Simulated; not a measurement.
N2 on a (100) slab of ZnS (P6_3mc (No. 186)), 4 planes, outer planes ZnS (top) and ZnS (bottom), 1 a cell of 47.3 Å², relaxed and still whole (its atoms last):

```
CELL_PARAMETERS angstrom
7.58789 0.00000 0.00000
0.00000 6.23549 0.00000
0.00000 0.00000 23.15047
ATOMIC_POSITIONS crystal
Zn 0.50000 0.99439 0.34557
Zn 0.00000 0.99439 0.34557
S 0.50000 0.62061 0.34557
S 0.00000 0.62061 0.34557
Zn 0.75000 0.49439 0.39287
Zn 0.25000 0.49439 0.39287
S 0.75000 0.12061 0.39287
S 0.25000 0.12061 0.39287
Zn 0.75012 0.98940 0.49157
Zn 0.25014 0.98942 0.49170
S 0.75025 0.61231 0.49052
S 0.25048 0.61241 0.49063
Zn 0.00043 0.43514 0.51471
Zn 0.50016 0.43827 0.51778
S 0.00000 0.09397 0.54069
S 0.50024 0.09291 0.54055
N 0.59103 0.66257 0.66915
N 0.53605 0.60671 0.62776
```

These are results of DFT PBE+D3(BJ), scalar-relativistic, plane waves, PAW, not measurements. Settings: cutoff 420 eV, Γ-centred mesh 2×3×1 on the computed 18-atom cell, Gaussian smearing of 0.05 eV; no spin polarisation. The cell repeats along c with a dipole correction in the vacuum.

It binds with 0.17 eV a molecule against the clean slab and the free molecule (no zero-point or thermal terms); its shortest contact is N–Zn 2.77 Å. Take first-order desorption with no barrier to adsorption, no reaction on the face and an assumed prefactor of 10^13 s⁻¹.

**Question.** How long does a molecule stay at 573 K?

**Answer.** τ = ν⁻¹·exp(E/k_BT) with k_BT = 0.0494 eV: E/k_BT = 3.4, so τ ≈ 3×10^-12 s. At about one hit a site a second (10⁻⁶ mbar) the coverage is near τ × 1 s⁻¹, so a layer needs more than atmospheric pressure.

**Question.** Where does its peak lie in a desorption experiment heated at 2 K/s?

**Answer.** The peak obeys E/(k_B·T_p²) = (ν/β)·exp(−E/k_BT_p). Solving gives T_p ≈ 66 K (E/k_BT_p = 30.0). An error of 0.1 eV in E moves it by about 39 K, and larger molecules have larger prefactors, which lowers it.

**Question.** Is this physisorption or chemisorption?

**Answer.** The tightest contact, N–Zn 2.77 Å, is 1.43 times the sum of covalent radii, and deformation and lateral interaction add up to +0.01 eV; about 0.01 e cross the plane between them. This is physisorption.

The clean reference is an ideal cut relaxed in this small cell. Real faces with dangling bonds reconstruct or are passivated, and a lower clean face would weaken the binding, shorten τ and lower T_p.

Wall times, where recorded: PBE+D3(BJ) single point (3 runs, 2 to 18 atoms), 1.8 to 17 s each on 4 threads; PBE+D3(BJ) cell relaxation (4 atoms), 30 s on 4 threads; PBE+D3(BJ) relaxation (5 runs, 2 to 18 atoms), 28 s to 10 min each on 1 to 4 threads. They ran on Arm Neoverse V2 or Intel Xeon at 2.7 GHz (where recorded). Launch command of the longest: `dft run input.yaml --threads 4 --pin off --max-ram 10240MiB --backend cpu --events-out ev --progress --plain --runs-dir out`. Each time covers all that its run computed. Some hosts were shared, and the program was a development build.
